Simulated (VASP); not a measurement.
## ZrO2 in VASP: the effect of functional

ZrO2:

```
Zr O
1.0
     5.26000    0.00000    0.00000
     0.00000    5.06800    0.00000
     0.00000    0.00000    5.07700
Zr O
4 8
Cartesian
  2.7878 3.7148 1.2692
  2.4722 1.3532 3.8077
  0.1578 1.3532 1.2692
  5.1022 3.7148 3.8077
  3.8345 2.3465 2.5385
  1.4255 2.7215 0.0000
  1.2045 2.7215 2.5385
  4.0555 2.3465 0.0000
  4.5289 4.7234 2.0003
  0.7311 0.3446 4.5388
  1.8989 0.3446 2.0003
  3.3611 4.7234 4.5388
```

Measurements of this composition are mostly on another form, of space group No. 14.

Alike in all runs:

| Quantity | Value |
| --- | --- |
| Program | VASP 6.6.1 |
| Task | band structure |
| Cutoff | 520 eV |
| k mesh | 4 × 4 × 4 |
| Occupations | fermi-dirac, width 0.05 eV |
| Spin | no spin polarisation |

```csv
functional,potentials or basis,gap on the mesh (eV),pressure (GPa),largest force (eV/Å)
LDA,"VASP PAW LDA potentials, release 64 (Zr_sv, O)",?,?,?
PBEsol,"VASP PAW PBE potentials, release 64 (Zr_sv, O)",3.81,-0.5,0.21
RPBE,"VASP PAW PBE potentials, release 64 (Zr_sv, O)",3.91,11.0,0.25
revPBE,"VASP PAW PBE potentials, release 64 (Zr_sv, O)",3.90,9.8,0.24
BLYP,"VASP PAW PBE potentials, release 64 (Zr_sv, O)",3.91,13.7,0.26
```

Q: What does the run with functional LDA give?

A: gap on the mesh 3.76 eV; pressure -5.6 GPa; largest force 0.20 eV/Å.

Caveats: the PAW data sets were made with another functional, which shifts forces and pressure a little (some runs).

Runs at the PBE level aren't shown here.

Wall times with 12 atoms in the input: BLYP band structure, 15 min; RPBE band structure, 15 min; PBEsol band structure, 16 min; LDA band structure, 17 min; revPBE band structure, 18 min. They ran on one MPI rank of Intel Xeon Platinum 8488C (Sapphire Rapids). Launch command: `mpirun -np 1 vasp_std > vasp.out`. The times give a sense of scale, and aren't a controlled comparison. The hosts were shared with other jobs, which can slow a run.
